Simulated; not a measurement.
# Magnetic order of SiNi2O4 at several levels

```
CELL_PARAMETERS angstrom
0.00000 4.04300 4.04300
4.04300 0.00000 4.04300
4.04300 4.04300 0.00000
ATOMIC_POSITIONS crystal
Si 0.00000 0.00000 0.00000
Si 0.25000 0.25000 0.25000
Ni 0.62500 0.62500 0.62500
Ni 0.12500 0.62500 0.62500
Ni 0.62500 0.62500 0.12500
Ni 0.62500 0.12500 0.62500
O 0.36750 0.36750 0.36750
O 0.35250 0.88250 0.88250
O 0.36750 0.36750 0.89750
O 0.88250 0.35250 0.88250
O 0.89750 0.36750 0.36750
O 0.88250 0.88250 0.88250
O 0.36750 0.89750 0.36750
O 0.88250 0.88250 0.35250
```

The same starts (parallel, antiparallel patterns that fit this cell, and no moments) were run with plane-wave PAW DFT (atoms fixed, collinear spin, no spin-orbit coupling; 6×6×6 Γ-centred mesh, fermi-dirac occupations of width 0.050 eV) at these levels: PBE, 420 eV; PBE with U_eff = 6.4 eV on Ni d (all-electron-ortho-atomic projectors), 420 eV.

Q: Which order does each level favour, and how strongly?

A: The runs give, at zero smearing:

| level | lowest state | mean moment on Ni (μB) | parallel less best compensated antiparallel (meV per Ni) | gain over no moments (meV per Ni) |
| --- | --- | --- | --- | --- |
| PBE | parallel moments | 1.57 | -16 | 833 |
| PBE + U | parallel moments | 1.72 | -5 | 2880 |

Site moments are taken in small spheres that don't touch (radius about 0.4 of the atom's shortest bond), so those of the magnetic atoms read low. Only PBE resolves the two orders, and it favours parallel moments: the difference runs from -16 to -5 meV per Ni.

The cell is that of a Crystallography Open Database entry, unchanged.

Caveats: only orders that fit this cell were tried, so the true order may need a larger cell or canted moments; atoms and cell are held at the entry's values; differences under about 5 meV per magnetic atom weren't tested against a denser mesh or another U, and are taken as unresolved; the U is a value in common use, not computed for this crystal; the state without moments isn't the paramagnet, so the last column is no ordering energy, and a U inflates it; the entry's cell stands up to +7 GPa off zero pressure at these levels; the nearest magnetic atoms form triangles, which frustrates antiparallel coupling, so the true order may be non-collinear or need another cell.
